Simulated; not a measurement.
Relaxed bulk Ti₆O, space group P-31m (No. 162):

```cif
data_structure
_symmetry_space_group_name_H-M 'P 1'
_symmetry_Int_Tables_number 1
_cell_length_a 5.1149
_cell_length_b 5.1149
_cell_length_c 4.7492
_cell_angle_alpha 90.000
_cell_angle_beta 90.000
_cell_angle_gamma 120.000
_cell_volume 107.60
loop_
_atom_site_label
_atom_site_type_symbol
_atom_site_fract_x
_atom_site_fract_y
_atom_site_fract_z
_atom_site_occupancy
Ti1 Ti 0.33114 0.00000 0.26027 1
Ti2 Ti 0.00000 0.33114 0.26027 1
Ti3 Ti 0.66886 0.66886 0.26027 1
Ti4 Ti 0.00000 0.66886 0.73973 1
Ti5 Ti 0.66886 0.00000 0.73973 1
Ti6 Ti 0.33114 0.33114 0.73973 1
O1 O 0.00000 0.00000 0.00000 1
```

Theory: DFT PBE, scalar-relativistic, plane waves, PAW. Cutoff 420 eV, k spacing 0.19 to 0.25 Å⁻¹, dipole correction; no spin polarisation.

Slabs with different planes and terminations (top/bottom plane) are cut from it in 1×1 cells and relaxed. Each holds whole formula units counted by Ti and an excess Δn of O (negative: a deficit); ΔE is its energy over those formula units in the bulk and the excess in the standard state of O. The formation energy of Ti₆O is -5.654 eV a formula unit (uncorrected), so Δμ(O) runs from -5.654 eV to 0 if no other compound intervenes.

```csv
slab,A (Å²),Δn(O),ΔE (eV)
"(001) O/Ti, Ti18O3",22.66,0,5.214
"(001) Ti/Ti, Ti18O2",22.66,-1.00,11.097
"(100) Ti/Ti, Ti16O2",24.29,-0.67,9.847
```

Q: Work out each slab's surface energy at the O-rich and O-poor ends.

A: γ = [ΔE − Δn·Δμ(O)]/(2A) × 16.02 J/m² per eV/Å², the mean of both faces:

```csv
slab,O-rich (J/m²),O-poor (J/m²)
"(001) O/Ti, Ti18O3",1.84,1.84
"(001) Ti/Ti, Ti18O2",3.92,1.92
"(100) Ti/Ti, Ti16O2",3.25,2.00
```

Q: Does the lowest surface change with the conditions?

A: No: among these slabs (001) O/Ti, Ti18O3 is lowest at both ends, and since each γ is a straight line in Δμ, throughout the range.

Only the planes named were cut, so another facet can lie lower still. Reconstructions in larger cells weren't sought.

Spin polarisation was left out, and a magnetic state may lie lower.

Cost: 11 of the runs behind this (inputs of 2 to 21 atoms) took 3.5 s to 13 min of wall time each (median 40 s), on 1 to 4 threads of Intel Xeon 6975P-C (Granite Rapids) or Intel Xeon Platinum 8488C (Sapphire Rapids), where recorded. Of these: PBE single point (5 runs, 7 to 21 atoms), 3.5 s to 2.8 min each on 2 to 4 threads; PBE cell relaxation (7 atoms), 88 s on 2 threads; PBE relaxation (3 runs, 18 to 21 atoms), 2.2 to 13 min each on 2 to 4 threads. This isn't a like-for-like benchmark. Some hosts were shared, so the times are rough. The program was a development build.
